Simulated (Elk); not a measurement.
# NaCl in Elk: the effect of functional

The system is NaCl.

```xyz
2
Lattice="3.5022 0.0000 0.0000 0.0000 3.5022 0.0000 0.0000 0.0000 3.5022" Properties=species:S:1:pos:R:3 pbc="T T T"
Cl    1.7511    1.7511    1.7511
Na    0.0000    0.0000    0.0000
```

Measurements of this composition are mostly on another form, of space group No. 225.

Alike in all runs:

- Program: Elk 11.2.3 (patched build)
- Task: band structure
- Potentials or basis: APW+lo
- rgkmax: 8
- k mesh: 8 × 8 × 8
- Occupations: fermi-dirac, width 0.05 eV
- Spin: no spin polarisation

Q: One run gave: gap on the mesh 3.85 eV. Which functional did it use?
A. PBEsol
B. TB-mBJ
C. LDA

A: A.

```tsv
functional	gap on the mesh (eV)
LDA	3.61
PBEsol	3.85
TB-mBJ	7.57
```

Caveats: this is a model potential without an energy functional, so only levels have meaning (some runs).

Runs at the PBE level aren't shown here.

Wall times with 2 atoms in the input: LDA band structure, 10 s; PBEsol band structure, 11 s; TB-mBJ band structure, 45 s. They ran on 2 threads of Arm Neoverse V2. The times give a sense of scale, and aren't a controlled comparison. The hosts were shared, so the times are rough.
